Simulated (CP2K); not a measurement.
# CsH (Pm-3m) in CP2K: notebook

The runs below take CsH through single point, with r2SCAN+D4, r2SCAN+rVV10, r2SCAN+D3(BJ)+ATM.

All numbers are computed with CP2K 2026.2; they aren't measurements. Logs are shortened: lines on timing, memory, paths and dates and some standing lists are left out, and cuts for length are marked.

### 1 The structure

The structure is cubic, space group Pm-3m (No. 221). The conventional cell has a = 3.818 Å, b = 3.818 Å, c = 3.818 Å, α = 90.00°, β = 90.00°, γ = 90.00°. Cs (site symmetry m-3m) has 8 H at 3.31 Å as nearest neighbours. H (site symmetry m-3m) has 8 Cs at 3.31 Å as nearest neighbours.

The cell comes from a database or a generator and needn't be the stable form of this composition.

### 2 Single point, r2SCAN+D4

The input, csh_scf.inp:

```
&GLOBAL
  PROJECT csh_scf
  RUN_TYPE ENERGY_FORCE
  PRINT_LEVEL LOW
&END GLOBAL
&FORCE_EVAL
  METHOD QS
  STRESS_TENSOR ANALYTICAL
  &DFT
    BASIS_SET_FILE_NAME BASIS_MOLOPT_UZH
    POTENTIAL_FILE_NAME POTENTIAL_UZH
    &MGRID
      CUTOFF 800
      REL_CUTOFF 60
      NGRIDS 5
    &END MGRID
    &QS
      METHOD GPW
      EPS_DEFAULT 1.0E-10
    &END QS
    &KPOINTS
      SCHEME MONKHORST-PACK 7 7 7
      GAMMA_CENTERED T
      SYMMETRY T
      SYMMETRY_BACKEND SPGLIB
    &END KPOINTS
    &SCF
      SCF_GUESS ATOMIC
      EPS_SCF 1.0E-6
      MAX_SCF 100
      ADDED_MOS 10
      CHOLESKY OFF
      EPS_EIGVAL 1.0E-7
      &DIAGONALIZATION ON
        ALGORITHM STANDARD
      &END DIAGONALIZATION
      &MIXING ON
        METHOD BROYDEN_MIXING
        ALPHA 0.4
        BETA 1.5
        NBUFFER 8
      &END MIXING
      &SMEAR ON
        METHOD FERMI_DIRAC
        ELECTRONIC_TEMPERATURE [K] 580.226
      &END SMEAR
    &END SCF
    &XC
      &XC_FUNCTIONAL
        &MGGA_X_R2SCAN
        &END MGGA_X_R2SCAN
        &MGGA_C_R2SCAN
        &END MGGA_C_R2SCAN
      &END XC_FUNCTIONAL
      &VDW_POTENTIAL
        POTENTIAL_TYPE PAIR_POTENTIAL
        &PAIR_POTENTIAL
          TYPE DFTD4
          REFERENCE_FUNCTIONAL r2SCAN
          D4_CUTOFF 20
        &END PAIR_POTENTIAL
      &END VDW_POTENTIAL
    &END XC
    &PRINT
      &KPOINTS ON
      &END KPOINTS
      &MULLIKEN ON
      &END MULLIKEN
      &MO ON
        ENERGIES T
        OCCUPATION_NUMBERS T
        &EACH
          QS_SCF 0
        &END EACH
        ADD_LAST NUMERIC
      &END MO
      &LOWDIN ON
      &END LOWDIN
      &HIRSHFELD ON
        SHAPE_FUNCTION DENSITY
      &END HIRSHFELD
    &END PRINT
  &END DFT
  &SUBSYS
    &CELL
      ABC 3.8184085400 3.8184085400 3.8184085400
      ALPHA_BETA_GAMMA 90.0000000000 90.0000000000 90.0000000000
      PERIODIC XYZ
    &END CELL
    &COORD
      SCALED
      Cs  0.0000000000 0.0000000000 0.0000000000
      H   0.5000000000 0.5000000000 0.5000000000
    &END COORD
    &KIND Cs
      BASIS_SET TZVP-MOLOPT-SCAN-GTH-q9
      POTENTIAL GTH-SCAN-q9
    &END KIND
    &KIND H
      BASIS_SET TZVP-MOLOPT-SCAN-GTH-q1
      POTENTIAL GTH-SCAN-q1
    &END KIND
    &PRINT
      &ATOMIC_COORDINATES ON
      &END ATOMIC_COORDINATES
      &CELL ON
      &END CELL
      &SYMMETRY ON
      &END SYMMETRY
    &END PRINT
  &END SUBSYS
  &PRINT
    &FORCES ON
    &END FORCES
    &STRESS_TENSOR ON
    &END STRESS_TENSOR
  &END PRINT
&END FORCE_EVAL
```

Potentials or basis: POTENTIAL_UZH Cs GTH-SCAN-q9, H GTH-SCAN-q1; TZVP-MOLOPT-SCAN-GTH basis.

On the command line:

```console
$ OMP_NUM_THREADS=1 cp2k.psmp -i csh_scf.inp -o csh_scf.out
```

csh_scf.out:

```text

 CP2K| version string:                                       CP2K version 2026.2
 CP2K| Input file name                                               csh_scf.inp

 GLOBAL| Force Environment number                                              1
 GLOBAL| Basis set file name                                    BASIS_MOLOPT_UZH
 GLOBAL| Potential file name                                       POTENTIAL_UZH
 GLOBAL| MM Potential file name                                     MM_POTENTIAL
 GLOBAL| Coordinate file name                                      __STD_INPUT__
 GLOBAL| Method name                                                        CP2K
 GLOBAL| Project name                                                    csh_scf
 GLOBAL| Run type                                                   ENERGY_FORCE
 GLOBAL| FFT library                                                       FFTW3
 GLOBAL| Diagonalization library                                       ScaLAPACK
 GLOBAL| Cholesky decomposition library                                ScaLAPACK
 GLOBAL| DGEMM library                                                      BLAS
 GLOBAL| Direct generalized diagonalization requested                          F
 GLOBAL| Matrix multiplication library                                 ScaLAPACK
 GLOBAL| Global print level                                                  LOW
 GLOBAL| Total number of message passing processes                             1
 GLOBAL| Number of threads for this process                                    1
 GLOBAL| CPU model name                                                  UNKNOWN

 CELL| Volume [angstrom^3]:                                            55.673327
 CELL| Vector a [angstrom]:       3.818     0.000     0.000   |a| =     3.818409
 CELL| Vector b [angstrom]:       0.000     3.818     0.000   |b| =     3.818409
 CELL| Vector c [angstrom]:       0.000     0.000     3.818   |c| =     3.818409
 CELL| Angle (b,c), alpha [degree]:                                    90.000000
 CELL| Angle (a,c), beta  [degree]:                                    90.000000
 CELL| Angle (a,b), gamma [degree]:                                    90.000000
 CELL| Numerically orthorhombic:                                             YES
 CELL| Periodicity                                                           XYZ

 CELL_REF| Volume [angstrom^3]:                                        55.673327
 CELL_REF| Vector a [angstrom     3.818     0.000     0.000   |a| =     3.818409
 CELL_REF| Vector b [angstrom     0.000     3.818     0.000   |b| =     3.818409
 CELL_REF| Vector c [angstrom     0.000     0.000     3.818   |c| =     3.818409
 CELL_REF| Angle (b,c), alpha [degree]:                                90.000000
 CELL_REF| Angle (a,c), beta  [degree]:                                90.000000
 CELL_REF| Angle (a,b), gamma [degree]:                                90.000000
 CELL_REF| Numerically orthorhombic:                                         YES
 CELL_REF| Periodicity                                                       XYZ

 GENERATE| WARNING:: No connections detected for Hydrogen - Atom Nr:         2 !
 GENERATE|  Preliminary Number of Bonds generated:                             0
 GENERATE|  Achieved consistency in connectivity generation.
[... 7 lines left out ...]

  Total number of            - Atomic kinds:                                   2
                             - Atoms:                                          2
                             - Shell sets:                                     2
                             - Shells:                                        12
                             - Primitive Cartesian functions:                 11
                             - Cartesian basis functions:                     25
                             - Spherical basis functions:                     24

  Maximum angular momentum of- Orbital basis functions:                        2
                             - Local part of the GTH pseudopotential:          2
                             - Non-local part of the GTH pseudopotential:      3

 MODULE QUICKSTEP: ATOMIC COORDINATES IN ANGSTROM

   Atom Kind Element         X             Y             Z       Z(eff)     Mass
      1    1 Cs   55      0.000000      0.000000      0.000000   9.0000 132.9055
      2    2 H     1      1.909204      1.909204      1.909204   1.0000   1.0079

 Crystal Symmetry Information
       International Symbol:                                               Pm-3m
       Point Group Symbol:                                                  m-3m
       Schoenflies Symbol:                                                  Oh^1
       Number of Symmetry Operations:                                         48

 SCF PARAMETERS         Density guess:                                    ATOMIC
[... 9 lines left out ...]
                        --------------------------------------------------------
                        level_shift [a.u.]:                             0.000000
                        added MOs                                        10    0
                        --------------------------------------------------------
[... 50 lines left out ...]

 Number of orbital functions:                                                 24
 Number of independent orbital functions:                                     24

 SCF WAVEFUNCTION OPTIMIZATION

  Step     Update method      Time    Convergence         Total energy    Change
  ------------------------------------------------------------------------------
     1 NoMix/Diag. 0.40E+00    1.7     0.76089766       -20.7951658474 -2.08E+01
     2 Broy./Diag. 0.40E+00    2.0     0.09192380       -20.7970332501 -1.87E-03
     3 Broy./Diag. 0.40E+00    2.0     0.32185595       -20.8955377953 -9.85E-02
     4 Broy./Diag. 0.40E+00    2.0     0.31987265       -20.7520712899  1.43E-01
     5 Broy./Diag. 0.40E+00    2.0     0.27346447       -20.7787788607 -2.67E-02
     6 Broy./Diag. 0.40E+00    2.1     0.02234033       -20.7561166299  2.27E-02
     7 Broy./Diag. 0.40E+00    2.1     0.06881103       -20.7428413697  1.33E-02
     8 Broy./Diag. 0.40E+00    2.1     0.01234158       -20.7389088949  3.93E-03
     9 Broy./Diag. 0.40E+00    2.1     0.00054328       -20.7366833470  2.23E-03
    10 Broy./Diag. 0.40E+00    2.1     0.00047454       -20.7357296604  9.54E-04
    11 Broy./Diag. 0.40E+00    2.1     0.00025966       -20.7352164931  5.13E-04
    12 Broy./Diag. 0.40E+00    2.1     0.00006903       -20.7350184889  1.98E-04
    13 Broy./Diag. 0.40E+00    2.1     0.00001693       -20.7349662069  5.23E-05
    14 Broy./Diag. 0.40E+00    2.1     0.00001974       -20.7349445722  2.16E-05
    15 Broy./Diag. 0.40E+00    2.1     0.00000522       -20.7349439141  6.58E-07
    16 Broy./Diag. 0.40E+00    2.1     0.00000097       -20.7349436528  2.61E-07

  *** SCF run converged in    16 steps ***

  Electronic density on regular grids:        -10.0000000001       -0.0000000001
  Core density on regular grids:                9.9999999986       -0.0000000014
  Total charge density on r-space grids:       -0.0000000016
  Total charge density g-space grids:          -0.0000000016

  Overlap energy of the core charge distribution:               0.00000000000000
  Self energy of the core charge distribution:                -43.63091289617280
  Core Hamiltonian energy:                                      8.72130347683818
  Hartree energy:                                              17.75872605345629
  Exchange-correlation energy:                                 -3.57864944216605
  Dispersion energy:                                           -0.00541084474692
  Electronic entropic energy:                                  -0.00000000000000
  Fermi energy:                                                 0.17872760150148

  Total energy:                                               -20.73494365279131
  Total energy (extrapolated to T->0):                        -20.73494365279131

 MO| EIGENVALUES AND OCCUPATION NUMBERS FOR K POINT 1
 MO|
 MO|  Index      Eigenvalue [a.u.]        Eigenvalue [eV]             Occupation
 MO|      1              -0.696978             -18.965735               2.000000
 MO|      2              -0.223800              -6.089907               2.000000
 MO|      3              -0.223319              -6.076813               2.000000
 MO|      4              -0.223319              -6.076813               2.000000
 MO|      5               0.106248               2.891158               2.000000
 MO|      6               0.238515               6.490336               0.000000
 MO|      7               0.238515               6.490336               0.000000
 MO|      8               0.258280               7.028154               0.000000
 MO|      9               0.515490              14.027198               0.000000
 MO|     10               0.515490              14.027198               0.000000
 MO|     11               0.549388              14.949594               0.000000
 MO|     12               0.651780              17.735849               0.000000
 MO|     13               0.651780              17.735849               0.000000
[... 277 lines left out ...]
 MO|      5               0.083517               2.272603               2.000000
 MO|      6               0.289774               7.885154               0.000000
 MO|      7               0.296965               8.080818               0.000000
 MO|      8               0.367017               9.987033               0.000000
 MO|      9               0.388161              10.562400               0.000000
 MO|     10               0.423612              11.527063               0.000000
 MO|     11               0.443416              12.065951               0.000000
 MO|     12               0.605151              16.466995               0.000000
 MO|     13               0.803624              21.867725               0.000000
 MO|     14               0.840349              22.867047               0.000000
 MO|     15               1.085865              29.547896               0.000000
 MO| Sum:                                                              10.000000
 MO| E(Fermi):            0.178728 a.u.          4.863425 eV
 MO| Band gap:            0.206257 a.u.          5.612551 eV

 [... the levels of further k-points ...]

 !-----------------------------------------------------------------------------!
                     Mulliken Population Analysis

 #  Atom  Element  Kind  Atomic population                           Net charge
       1     Cs       1          8.573407                              0.426593
       2     H        2          1.426593                             -0.426593
 # Total charge                             10.000000                 -0.000000

 !-----------------------------------------------------------------------------!

 !-----------------------------------------------------------------------------!
                           Hirshfeld Charges

  #Atom  Element  Kind  Ref Charge     Population                    Net charge
      1       Cs     1       9.000          8.718                         0.282
      2       H      2       1.000          1.282                        -0.282

  Total Charge                                                           -0.000
 !-----------------------------------------------------------------------------!

 LOWDIN POPULATION ANALYSIS

 #  Atom  Element  Kind  Atomic population                           Net charge
       1     Cs       1          8.968364                              0.031636
       2     H        2          1.031636                             -0.031636
 # Total charge                             10.000000                  0.000000

 ENERGY| Total FORCE_EVAL ( QS ) energy [hartree]            -20.734943511924595

 FORCES| Atomic forces [hartree/bohr]
 FORCES|   Atom     x               y               z               |f|
 FORCES|      1  3.28625569E-09  3.28633202E-09  3.28619539E-09   5.69197108E-09
 FORCES|      2  3.85277391E-12  3.77865848E-12  3.88662278E-12   6.65041077E-12
 FORCES| Sum     3.29010847E-09  3.29011068E-09  3.29008201E-09
 FORCES| Total atomic force                                       5.69862103E-09

 STRESS| Analytical stress tensor [bar]
 STRESS|                        x                   y                   z
 STRESS|      x        2.98476572648E+02   1.51084378922E-03   1.51032020884E-03
 STRESS|      y        1.51084378922E-03   2.98476572676E+02   1.51029630447E-03
 STRESS|      z        1.51032020884E-03   1.51029630447E-03   2.98476572654E+02
 STRESS| 1/3 Trace                                             2.98476572659E+02
 STRESS| Determinant                                           2.65907598281E+07

 STRESS| Eigenvectors and eigenvalues of the analytical stress tensor [bar]
 STRESS|                        1                   2                   3
 STRESS| Eigenvalues   2.98475061818E+02   2.98475062527E+02   2.98479593633E+02
 STRESS|      x           0.719333982386     -0.386262738918      0.577373118797
 STRESS|      y          -0.694209822416     -0.429781837097      0.577373618173
 STRESS|      z          -0.025126564552      0.816142554353      0.577304067826
```

Wall time 41 s (1 thread of Arm Neoverse V2, shared host); peak memory 0.42 GiB.

What came out:

```
Free energy            : -564.2265 eV
Pressure               : 0.0 GPa
Band gap on the k mesh : 3.56 eV, indirect (least direct gap 3.60 eV)
Mulliken charges       : Cs +0.43; H -0.43 e
Hirshfeld charges      : Cs +0.28; H -0.28 e
```

Caveat: Mulliken charges move with the basis; spin-orbit coupling is left out, which moves the levels of the heavy elements; an odd mesh through Γ misses points on the zone boundary, where band edges often lie; the basis of atomic orbitals isn't converged, which shifts pressures, moduli and gaps. r2SCAN opens gaps a little over a GGA but as a rule still falls short of measured ones.

### 3 Single point, r2SCAN+rVV10

csh_scf.inp: that of step 2 with these lines changed.

```diff
@@ -55,8 +55,9 @@
       &VDW_POTENTIAL
-        POTENTIAL_TYPE PAIR_POTENTIAL
-        &PAIR_POTENTIAL
-          TYPE DFTD4
-          REFERENCE_FUNCTIONAL r2SCAN
-          D4_CUTOFF 20
-        &END PAIR_POTENTIAL
+        POTENTIAL_TYPE NON_LOCAL
+        &NON_LOCAL
+          TYPE RVV10
+          PARAMETERS 11.95 0.0093
+          KERNEL_FILE_NAME rVV10_kernel_table.dat
+          CUTOFF 300
+        &END NON_LOCAL
       &END VDW_POTENTIAL
```

Potentials or basis: POTENTIAL_UZH Cs GTH-SCAN-q9, H GTH-SCAN-q1; TZVP-MOLOPT-SCAN-GTH basis.

On the command line:

```console
$ OMP_NUM_THREADS=1 cp2k.psmp -i csh_scf.inp -o csh_scf.out
```

Wall time 43 s (1 thread of Arm Neoverse V2, shared host); peak memory 0.47 GiB.

Results (log left out):

```yaml
Free_energy: -563.8401 eV
Pressure: 0.0 GPa
Band_gap_on_the_k_mesh: 3.52 eV, indirect (least direct gap 3.57 eV)
Mulliken_charges: Cs +0.42; H -0.42 e
Hirshfeld_charges: Cs +0.28; H -0.28 e
```

Levels at points of the mesh, in eV from the valence-band top:
| k point | band 3 | band 4 | band 5 | band 6 | band 7 | band 8 |
| --- | --- | --- | --- | --- | --- | --- |
| (0.00, 0.00, 0.00) | -7.98 | -7.98 | -1.74 | 3.98 | 3.98 | 8.25 |

Caveat: Mulliken charges move with the basis; spin-orbit coupling is left out, which moves the levels of the heavy elements; an odd mesh through Γ misses points on the zone boundary, where band edges often lie; the basis of atomic orbitals isn't converged, which shifts pressures, moduli and gaps.

[end of part 1 of 2]
